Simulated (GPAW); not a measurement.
# SnAs (Fm-3m) in GPAW: settings compared

The runs below take SnAs through relaxation of cell and atoms, with PBEsol, RPBE.

Program: GPAW 26.7.0. These are calculated values, not measurements. Logs are shortened: lines on timing, memory, paths and dates and some standing lists are left out, and cuts for length are marked. The log counts tension as positive stress, the text compression.

## Step 1: Starting point

Symmetry: Fm-3m, No. 225, cubic system. The conventional cell has a = 5.681 Å, b = 5.681 Å, c = 5.681 Å, α = 90.00°, β = 90.00°, γ = 90.00°. Sn (site symmetry m-3m) has 6 As at 2.84 Å as nearest neighbours. As (site symmetry m-3m) has 6 Sn at 2.84 Å as nearest neighbours.

## Step 2: Relaxation of cell and atoms, PBEsol

Input file run.py:

```python
from ase import Atoms
from ase.filters import FrechetCellFilter
from ase.io import write
from ase.optimize import BFGS
from gpaw import GPAW, PW, setup_paths

setup_paths.insert(0, '.')

atoms = Atoms(['Sn', 'As'],
              cell=[[0.0, 2.8405, 2.8405],
                    [2.8405, 0.0, 2.8405],
                    [2.8405, 2.8405, 0.0]],
              scaled_positions=[[0.0, 0.0, 0.0],
                                [0.5, 0.5, 0.5]],
              pbc=True)

calc = GPAW(mode=PW(600),
            xc='PBEsol',
            kpts={'size': (8, 8, 8), 'gamma': True},
            occupations={'name': 'fermi-dirac', 'width': 0.05},
            nbands=18,
            convergence={'density': 1e-05, 'forces': 0.0001},
            maxiter=150,
            txt='gpaw.txt')
atoms.calc = calc
opt = BFGS(FrechetCellFilter(atoms), trajectory='relax.traj', logfile='-')
done = opt.run(fmax=0.02, steps=40)
calc.write('gs.gpw')
write('result.traj', atoms)
print('Converged:', done)
print('Cell:', atoms.cell.cellpar().round(4))
print('Volume:', round(atoms.get_volume(), 4))
print(atoms.get_scaled_positions().round(5))
```

Potentials or basis: PAW data sets generated in the run's folder for this functional, pw.

Run with:

```bash
$ gpaw-setup -f PBEsol As Sn
$ OMP_NUM_THREADS=1 python run.py
```

gpaw.txt:

```text
__  _  _
 | _ |_)|_||  |
 |__||  | ||/\| - 26.7.0

Input parameters:
  mode=PW(ecut=600.0),
  convergence={'density': 1e-05, 'forces': 0.0001},
  kpts=MonkhorstPack(size=(8, 8, 8), gamma=True),
  maxiter=150,
  nbands=18,
  occupations=Occupations(name='fermi-dirac', width=0.05),
  xc=XC(name='PBEsol')

Diagonalizing LCAO Hamiltonian
Converting LCAO to pw mode

                As

       Sn

Atoms  # Å, Bohr magnetons
|   | symbol |        x |        y |        z |    initial magnetic moments |
|---|--------|----------|----------|----------|-----------------------------|
| 0 |     Sn | 0.000000 | 0.000000 | 0.000000 | ( 0.0000,  0.0000,  0.0000) |
| 1 |     As | 2.840500 | 2.840500 | 2.840500 | ( 0.0000,  0.0000,  0.0000) |

Unit cell  # Å
| periodic |        x |        y |        z |  lengths |    angles |
|----------|----------|----------|----------|----------|-----------|
|      yes | 0.000000 | 2.840500 | 2.840500 | 4.017074 | 60.000000 |
|      yes | 2.840500 | 0.000000 | 2.840500 | 4.017074 | 60.000000 |
|      yes | 2.840500 | 2.840500 | 0.000000 | 4.017074 | 60.000000 |

Number of symmetries: 48
Symmetry operations  # r_c * U_cc + t_c -> r_c
|    | kind |            matrix            |
|----|------|------------------------------|
|  0 |  σ   |  1, 0, 0,  1, 0,-1,  1,-1, 0 |
|  1 |  C2  |  1, 0, 0,  1,-1, 0,  1, 0,-1 |
|  2 |  E   |  1, 0, 0,  0, 1, 0,  0, 0, 1 |
|  3 |  σ   |  1, 0, 0,  0, 0, 1,  0, 1, 0 |
|  4 |  C4  |  1, 0,-1,  1, 0, 0,  1,-1, 0 |
|  5 |  S6  |  1, 0,-1,  1,-1, 0,  1, 0, 0 |
|  6 |  σ   |  1, 0,-1,  0, 1,-1,  0, 0,-1 |
|  7 |  C3  |  1, 0,-1,  0, 0,-1,  0, 1,-1 |
|  8 |  S6  |  1,-1, 0,  1, 0, 0,  1, 0,-1 |
|  9 |  C4  |  1,-1, 0,  1, 0,-1,  1, 0, 0 |
| 10 |  C3  |  1,-1, 0,  0,-1, 1,  0,-1, 0 |
| 11 |  σ   |  1,-1, 0,  0,-1, 0,  0,-1, 1 |
| 12 |  σ   |  0, 1, 0,  1, 0, 0,  0, 0, 1 |
| 13 |  C4  |  0, 1, 0,  0, 1,-1, -1, 1, 0 |
| 14 |  C3  |  0, 1, 0,  0, 0, 1,  1, 0, 0 |
| 15 |  S6  |  0, 1, 0, -1, 1, 0,  0, 1,-1 |
| 16 |  C2  |  0, 1,-1,  1, 0,-1,  0, 0,-1 |
| 17 |  σ   |  0, 1,-1,  0, 1, 0, -1, 1, 0 |
| 18 |  S4  |  0, 1,-1,  0, 0,-1,  1, 0,-1 |
| 19 |  C4  |  0, 1,-1, -1, 1, 0,  0, 1, 0 |
| 20 |  C3  |  0, 0, 1,  1, 0, 0,  0, 1, 0 |
| 21 |  σ   |  0, 0, 1,  0, 1, 0,  1, 0, 0 |
| 22 |  S6  |  0, 0, 1,  0,-1, 1, -1, 0, 1 |
| 23 |  C4  |  0, 0, 1, -1, 0, 1,  0,-1, 1 |
| 24 |  S4  |  0, 0,-1,  1, 0,-1,  0, 1,-1 |
| 25 |  C3  |  0, 0,-1,  0, 1,-1,  1, 0,-1 |
| 26 |  C2  |  0, 0,-1,  0,-1, 0, -1, 0, 0 |
| 27 |  S6  |  0, 0,-1, -1, 0, 0,  0,-1, 0 |
| 28 |  S4  |  0,-1, 1,  1,-1, 0,  0,-1, 0 |
| 29 |  C4  |  0,-1, 1,  0, 0, 1, -1, 0, 1 |
| 30 |  C2  |  0,-1, 1,  0,-1, 0,  1,-1, 0 |
| 31 |  σ   |  0,-1, 1, -1, 0, 1,  0, 0, 1 |
| 32 |  C3  |  0,-1, 0,  1,-1, 0,  0,-1, 1 |
| 33 |  S6  |  0,-1, 0,  0, 0,-1, -1, 0, 0 |
| 34 |  S4  |  0,-1, 0,  0,-1, 1,  1,-1, 0 |
| 35 |  C2  |  0,-1, 0, -1, 0, 0,  0, 0,-1 |
| 36 |  C2  | -1, 1, 0,  0, 1, 0,  0, 1,-1 |
| 37 |  S6  | -1, 1, 0,  0, 1,-1,  0, 1, 0 |
| 38 |  S4  | -1, 1, 0, -1, 0, 1, -1, 0, 0 |
| 39 |  C3  | -1, 1, 0, -1, 0, 0, -1, 0, 1 |
| 40 |  S6  | -1, 0, 1,  0, 0, 1,  0,-1, 1 |
| 41 |  C2  | -1, 0, 1,  0,-1, 1,  0, 0, 1 |
| 42 |  C3  | -1, 0, 1, -1, 1, 0, -1, 0, 0 |
[... 170 lines left out ...]
Fermi level: 7.302
Eigenvalues  # (at kpt = [0.000, 0.000, 0.000])
| band index |      eig [eV] | occ [0-2] |
|------------|---------------|-----------|
|          0 |       -14.090 |     2.000 |
|        ... |               |           |
|          2 |       -14.077 |     2.000 |
|          3 |       -14.077 |     2.000 |
|          4 |       -14.077 |     2.000 |
|          5 |        -5.959 |     2.000 |
|          6 |         4.892 |     2.000 |
|          7 |         6.279 |     2.000 |
[... 8 lines left out ...]
|         16 |        15.375 |     0.000 |
|         17 |        16.351 |     0.000 |

No gap
No difference between direct/indirect transitions

Stress tensor  # eV/Ang^3
|         x |         y |         z |
|-----------|-----------|-----------|
| -0.007340 |  0.000000 |  0.000000 |
|  0.000000 | -0.007340 | -0.000000 |
|  0.000000 | -0.000000 | -0.007340 |

Forces  # eV/Ang
|        x |       y |       z |
|----------|---------|---------|
|  0.00000 | 0.00000 | 0.00000 |  # Sn   0
| -0.00000 | 0.00000 | 0.00000 |  # As   1

Interpolating wave functions to new cell

                As

       Sn

Atoms  # Å, Bohr magnetons
|   | symbol |        x |        y |        z |    initial magnetic moments |
|---|--------|----------|----------|----------|-----------------------------|
| 0 |     Sn | 0.000000 | 0.000000 | 0.000000 | ( 0.0000,  0.0000,  0.0000) |
| 1 |     As | 2.843915 | 2.843915 | 2.843915 | ( 0.0000,  0.0000,  0.0000) |

Unit cell  # Å
| periodic |        x |        y |        z |  lengths |    angles |
|----------|----------|----------|----------|----------|-----------|
|      yes | 0.000000 | 2.843915 | 2.843915 | 4.021903 | 60.000000 |
|      yes | 2.843915 | 0.000000 | 2.843915 | 4.021903 | 60.000000 |
|      yes | 2.843915 | 2.843915 | 0.000000 | 4.021903 | 60.000000 |

Number of symmetries: 48
Symmetry operations  # r_c * U_cc + t_c -> r_c
|    | kind |            matrix            |
|----|------|------------------------------|
|  0 |  σ   |  1, 0, 0,  1, 0,-1,  1,-1, 0 |
|  1 |  C2  |  1, 0, 0,  1,-1, 0,  1, 0,-1 |
|  2 |  E   |  1, 0, 0,  0, 1, 0,  0, 0, 1 |
|  3 |  σ   |  1, 0, 0,  0, 0, 1,  0, 1, 0 |
|  4 |  C4  |  1, 0,-1,  1, 0, 0,  1,-1, 0 |
|  5 |  S6  |  1, 0,-1,  1,-1, 0,  1, 0, 0 |
|  6 |  σ   |  1, 0,-1,  0, 1,-1,  0, 0,-1 |
|  7 |  C3  |  1, 0,-1,  0, 0,-1,  0, 1,-1 |
|  8 |  S6  |  1,-1, 0,  1, 0, 0,  1, 0,-1 |
|  9 |  C4  |  1,-1, 0,  1, 0,-1,  1, 0, 0 |
| 10 |  C3  |  1,-1, 0,  0,-1, 1,  0,-1, 0 |
| 11 |  σ   |  1,-1, 0,  0,-1, 0,  0,-1, 1 |
| 12 |  σ   |  0, 1, 0,  1, 0, 0,  0, 0, 1 |
| 13 |  C4  |  0, 1, 0,  0, 1,-1, -1, 1, 0 |
| 14 |  C3  |  0, 1, 0,  0, 0, 1,  1, 0, 0 |
| 15 |  S6  |  0, 1, 0, -1, 1, 0,  0, 1,-1 |
| 16 |  C2  |  0, 1,-1,  1, 0,-1,  0, 0,-1 |
| 17 |  σ   |  0, 1,-1,  0, 1, 0, -1, 1, 0 |
| 18 |  S4  |  0, 1,-1,  0, 0,-1,  1, 0,-1 |
| 19 |  C4  |  0, 1,-1, -1, 1, 0,  0, 1, 0 |
| 20 |  C3  |  0, 0, 1,  1, 0, 0,  0, 1, 0 |
| 21 |  σ   |  0, 0, 1,  0, 1, 0,  1, 0, 0 |
| 22 |  S6  |  0, 0, 1,  0,-1, 1, -1, 0, 1 |
| 23 |  C4  |  0, 0, 1, -1, 0, 1,  0,-1, 1 |
| 24 |  S4  |  0, 0,-1,  1, 0,-1,  0, 1,-1 |
| 25 |  C3  |  0, 0,-1,  0, 1,-1,  1, 0,-1 |
| 26 |  C2  |  0, 0,-1,  0,-1, 0, -1, 0, 0 |
| 27 |  S6  |  0, 0,-1, -1, 0, 0,  0,-1, 0 |
| 28 |  S4  |  0,-1, 1,  1,-1, 0,  0,-1, 0 |
| 29 |  C4  |  0,-1, 1,  0, 0, 1, -1, 0, 1 |
| 30 |  C2  |  0,-1, 1,  0,-1, 0,  1,-1, 0 |
| 31 |  σ   |  0,-1, 1, -1, 0, 1,  0, 0, 1 |
| 32 |  C3  |  0,-1, 0,  1,-1, 0,  0,-1, 1 |
| 33 |  S6  |  0,-1, 0,  0, 0,-1, -1, 0, 0 |
| 34 |  S4  |  0,-1, 0,  0,-1, 1,  1,-1, 0 |
| 35 |  C2  |  0,-1, 0, -1, 0, 0,  0, 0,-1 |
| 36 |  C2  | -1, 1, 0,  0, 1, 0,  0, 1,-1 |
| 37 |  S6  | -1, 1, 0,  0, 1,-1,  0, 1, 0 |
| 38 |  S4  | -1, 1, 0, -1, 0, 1, -1, 0, 0 |
| 39 |  C3  | -1, 1, 0, -1, 0, 0, -1, 0, 1 |
| 40 |  S6  | -1, 0, 1,  0, 0, 1,  0,-1, 1 |
| 41 |  C2  | -1, 0, 1,  0,-1, 1,  0, 0, 1 |
| 42 |  C3  | -1, 0, 1, -1, 1, 0, -1, 0, 0 |
[... 168 lines left out ...]
Fermi level: 7.255
Eigenvalues  # (at kpt = [0.000, 0.000, 0.000])
| band index |      eig [eV] | occ [0-2] |
|------------|---------------|-----------|
|          0 |       -14.133 |     2.000 |
|        ... |               |           |
|          2 |       -14.119 |     2.000 |
|          3 |       -14.119 |     2.000 |
|          4 |       -14.119 |     2.000 |
|          5 |        -5.974 |     2.000 |
|          6 |         4.822 |     2.000 |
|          7 |         6.240 |     2.000 |
[... 8 lines left out ...]
|         16 |        15.335 |     0.000 |
|         17 |        16.296 |     0.000 |

No gap
No difference between direct/indirect transitions

Stress tensor  # eV/Ang^3
|         x |         y |         z |
|-----------|-----------|-----------|
| -0.005634 |  0.000000 |  0.000000 |
|  0.000000 | -0.005634 | -0.000000 |
|  0.000000 | -0.000000 | -0.005634 |

Forces  # eV/Ang
|       x |        y |        z |
|---------|----------|----------|
| 0.00000 | -0.00000 | -0.00000 |  # Sn   0
| 0.00000 |  0.00000 |  0.00000 |  # As   1

Interpolating wave functions to new cell

                As

       Sn

Atoms  # Å, Bohr magnetons
|   | symbol |        x |         y |         z |    initial magnetic moments |
|---|--------|----------|-----------|-----------|-----------------------------|
| 0 |     Sn | 0.000000 | -0.000000 | -0.000000 | ( 0.0000,  0.0000,  0.0000) |
| 1 |     As | 2.855399 |  2.855399 |  2.855399 | ( 0.0000,  0.0000,  0.0000) |

Unit cell  # Å
| periodic |        x |        y |        z |  lengths |    angles |
|----------|----------|----------|----------|----------|-----------|
|      yes | 0.000000 | 2.855399 | 2.855399 | 4.038143 | 60.000000 |
|      yes | 2.855399 | 0.000000 | 2.855399 | 4.038143 | 60.000000 |
|      yes | 2.855399 | 2.855399 | 0.000000 | 4.038143 | 60.000000 |

Number of symmetries: 48
Symmetry operations  # r_c * U_cc + t_c -> r_c
|    | kind |            matrix            |
|----|------|------------------------------|
|  0 |  σ   |  1, 0, 0,  1, 0,-1,  1,-1, 0 |
|  1 |  C2  |  1, 0, 0,  1,-1, 0,  1, 0,-1 |
|  2 |  E   |  1, 0, 0,  0, 1, 0,  0, 0, 1 |
|  3 |  σ   |  1, 0, 0,  0, 0, 1,  0, 1, 0 |
|  4 |  C4  |  1, 0,-1,  1, 0, 0,  1,-1, 0 |
|  5 |  S6  |  1, 0,-1,  1,-1, 0,  1, 0, 0 |
|  6 |  σ   |  1, 0,-1,  0, 1,-1,  0, 0,-1 |
|  7 |  C3  |  1, 0,-1,  0, 0,-1,  0, 1,-1 |
|  8 |  S6  |  1,-1, 0,  1, 0, 0,  1, 0,-1 |
|  9 |  C4  |  1,-1, 0,  1, 0,-1,  1, 0, 0 |
| 10 |  C3  |  1,-1, 0,  0,-1, 1,  0,-1, 0 |
| 11 |  σ   |  1,-1, 0,  0,-1, 0,  0,-1, 1 |
| 12 |  σ   |  0, 1, 0,  1, 0, 0,  0, 0, 1 |
| 13 |  C4  |  0, 1, 0,  0, 1,-1, -1, 1, 0 |
| 14 |  C3  |  0, 1, 0,  0, 0, 1,  1, 0, 0 |
| 15 |  S6  |  0, 1, 0, -1, 1, 0,  0, 1,-1 |
| 16 |  C2  |  0, 1,-1,  1, 0,-1,  0, 0,-1 |
| 17 |  σ   |  0, 1,-1,  0, 1, 0, -1, 1, 0 |
| 18 |  S4  |  0, 1,-1,  0, 0,-1,  1, 0,-1 |
| 19 |  C4  |  0, 1,-1, -1, 1, 0,  0, 1, 0 |
| 20 |  C3  |  0, 0, 1,  1, 0, 0,  0, 1, 0 |
| 21 |  σ   |  0, 0, 1,  0, 1, 0,  1, 0, 0 |
| 22 |  S6  |  0, 0, 1,  0,-1, 1, -1, 0, 1 |
| 23 |  C4  |  0, 0, 1, -1, 0, 1,  0,-1, 1 |
| 24 |  S4  |  0, 0,-1,  1, 0,-1,  0, 1,-1 |
| 25 |  C3  |  0, 0,-1,  0, 1,-1,  1, 0,-1 |
| 26 |  C2  |  0, 0,-1,  0,-1, 0, -1, 0, 0 |
| 27 |  S6  |  0, 0,-1, -1, 0, 0,  0,-1, 0 |
| 28 |  S4  |  0,-1, 1,  1,-1, 0,  0,-1, 0 |
| 29 |  C4  |  0,-1, 1,  0, 0, 1, -1, 0, 1 |
| 30 |  C2  |  0,-1, 1,  0,-1, 0,  1,-1, 0 |
| 31 |  σ   |  0,-1, 1, -1, 0, 1,  0, 0, 1 |
| 32 |  C3  |  0,-1, 0,  1,-1, 0,  0,-1, 1 |
| 33 |  S6  |  0,-1, 0,  0, 0,-1, -1, 0, 0 |
| 34 |  S4  |  0,-1, 0,  0,-1, 1,  1,-1, 0 |
| 35 |  C2  |  0,-1, 0, -1, 0, 0,  0, 0,-1 |
| 36 |  C2  | -1, 1, 0,  0, 1, 0,  0, 1,-1 |
| 37 |  S6  | -1, 1, 0,  0, 1,-1,  0, 1, 0 |
| 38 |  S4  | -1, 1, 0, -1, 0, 1, -1, 0, 0 |
| 39 |  C3  | -1, 1, 0, -1, 0, 0, -1, 0, 1 |
| 40 |  S6  | -1, 0, 1,  0, 0, 1,  0,-1, 1 |
| 41 |  C2  | -1, 0, 1,  0,-1, 1,  0, 0, 1 |
| 42 |  C3  | -1, 0, 1, -1, 1, 0, -1, 0, 0 |
[... 169 lines left out ...]
Fermi level: 7.098
Eigenvalues  # (at kpt = [0.000, 0.000, 0.000])
| band index |      eig [eV] | occ [0-2] |
|------------|---------------|-----------|
|          0 |       -14.273 |     2.000 |
|        ... |               |           |
|          2 |       -14.260 |     2.000 |
|          3 |       -14.260 |     2.000 |
|          4 |       -14.260 |     2.000 |
|          5 |        -6.026 |     2.000 |
|          6 |         4.587 |     2.000 |
|          7 |         6.109 |     2.000 |
[... 8 lines left out ...]
|         16 |        15.200 |     0.000 |
|         17 |        16.113 |     0.000 |

No gap
No difference between direct/indirect transitions

Stress tensor  # eV/Ang^3
|         x |         y |         z |
|-----------|-----------|-----------|
| -0.000092 |  0.000000 |  0.000000 |
|  0.000000 | -0.000092 | -0.000000 |
|  0.000000 | -0.000000 | -0.000092 |

Forces  # eV/Ang
|       x |        y |        z |
|---------|----------|----------|
| 0.00000 |  0.00000 |  0.00000 |  # Sn   0
| 0.00000 | -0.00000 | -0.00000 |  # As   1

# Writing to gs.gpw (mode='')
```

Wall time 50 s (1 thread of Arm Neoverse V1, shared host); peak memory 0.19 GiB.

What came out:

| Item | Value |
| --- | --- |
| Free energy | -9.7197 eV |
| Relaxed volume | 23.28 Å³/atom |
| Relaxed cell | a = 4.038 Å, b = 4.038 Å, c = 4.038 Å, α = 60.00°, β = 60.00°, γ = 60.00° |
| Space group after relaxing (to 0.05 Å) | Fm-3m (No. 225) |
| Energy gained by relaxing | 1.3 meV/atom |
| Ionic steps | 3 |
| Pressure after relaxing | 0.0 GPa |
| Band gap on the k mesh | none (metal or under the smearing width) |

The path:
```csv
step,energy change (eV),largest force (eV/Å),pressure (GPa),volume (Å³)
1,0.0000,0.0000,1.18,45.84
2,-0.0011,0.0000,0.90,46.00
3,-0.0027,0.0000,0.01,46.56
```

Final structure:
```
CELL_PARAMETERS angstrom
0.00000 2.85540 2.85540
2.85540 0.00000 2.85540
2.85540 2.85540 0.00000
ATOMIC_POSITIONS crystal
Sn 0.00000 0.00000 0.00000
As 0.50000 0.50000 0.50000
```

Levels at points of the mesh, in eV from the Fermi level:
| k point | band 7 | band 8 | band 9 | band 10 | band 11 | band 12 | band 13 | band 14 |
| --- | --- | --- | --- | --- | --- | --- | --- | --- |
| (0.00, 0.00, 0.00) | -2.51 | -0.99 | -0.99 | -0.99 | 5.61 | 5.61 | 5.61 | 6.11 |
| (0.50, 0.50, 0.00) | -5.78 | -5.43 | -3.23 | -3.23 | 2.77 | 7.68 | 7.68 | 9.21 |
| (0.50, 0.50, 0.50) | -8.42 | -0.51 | -0.51 | 0.94 | 1.45 | 1.45 | 2.53 | 9.93 |

Caveat: the real-space grid changes only in steps as the cell moves.

## Step 3: Relaxation of cell and atoms, RPBE, target pressure 10 GPa, at which the enthalpy is minimised

Input file run.py:

```python
from ase.filters import FrechetCellFilter
from ase.io import read, write
from ase.optimize import FIRE
from ase.units import GPa
from gpaw import GPAW, PW

atoms = read('POSCAR')

calc = GPAW(mode=PW(600),
            xc='RPBE',
            kpts={'size': (8, 8, 8), 'gamma': True},
            occupations={'name': 'fermi-dirac', 'width': 0.05},
            nbands=18,
            convergence={'density': 1e-05, 'forces': 0.0001},
            maxiter=150,
            txt='gpaw.txt')
atoms.calc = calc
opt = FIRE(FrechetCellFilter(atoms, scalar_pressure=10 * GPa), trajectory='relax.traj', logfile='-')
done = opt.run(fmax=0.05, steps=100)
calc.write('gs.gpw')
write('result.traj', atoms)
print('Converged:', done)
print('Cell:', atoms.cell.cellpar().round(4))
print('Volume:', round(atoms.get_volume(), 4))
print(atoms.get_scaled_positions().round(5))
```

Input file POSCAR:

```
SnAs
1.0
    0.0000000000      2.8405000000      2.8405000000
    2.8405000000      0.0000000000      2.8405000000
    2.8405000000      2.8405000000      0.0000000000
Sn As
1 1
Direct
    0.0000000000      0.0000000000      0.0000000000
    0.5000000000      0.5000000000      0.5000000000
```

Potentials or basis: the program's PAW data sets (release 1.2.1) made for this functional, pw.

Run with:

```bash
$ OMP_NUM_THREADS=1 python run.py
```

It took 64 s on 1 thread of Arm Neoverse V1, shared host; peak memory 0.21 GiB.

It converged, with:

* Free energy: -7.9052 eV
* Relaxed volume: 22.03 Å³/atom
* Relaxed cell: a = 3.965 Å, b = 3.965 Å, c = 3.965 Å, α = 60.00°, β = 60.00°, γ = 60.00°
* Space group after relaxing (to 0.05 Å): Fm-3m (No. 225)
* Energy change on relaxing (the enthalpy is what falls): +44.8 meV/atom
* Ionic steps: 4
* Pressure after relaxing: 10.0 GPa
* Band gap on the k mesh: none (metal or under the smearing width)

The path:
```csv
step,energy change (eV),largest force (eV/Å),pressure (GPa),volume (Å³)
1,0.0000,0.0000,6.39,45.84
2,0.0148,0.0000,7.05,45.48
3,0.0451,0.0000,8.32,44.85
4,0.0896,0.0000,10.04,44.07
```

Final structure:
```xyz
2
Lattice="0.0000 2.8035 2.8035 2.8035 0.0000 2.8035 2.8035 2.8035 0.0000" Properties=species:S:1:pos:R:3 pbc="T T T"
Sn    0.0000    0.0000    0.0000
As    2.8035    2.8035    2.8035
```

Levels at points of the mesh, in eV from the Fermi level:
| k point | band 6 | band 7 | band 8 | band 9 | band 10 | band 11 | band 12 | band 13 |
| --- | --- | --- | --- | --- | --- | --- | --- | --- |
| (0.00, 0.00, 0.00) | -13.63 | -2.06 | -1.17 | -1.17 | -1.17 | 5.84 | 5.84 | 5.84 |
| (0.50, 0.50, 0.00) | -10.69 | -6.23 | -5.39 | -3.54 | -3.54 | 2.59 | 8.10 | 8.10 |
| (0.50, 0.50, 0.50) | -11.35 | -8.77 | -0.68 | -0.68 | 1.01 | 1.38 | 1.38 | 2.80 |

Caveat: the real-space grid changes only in steps as the cell moves.
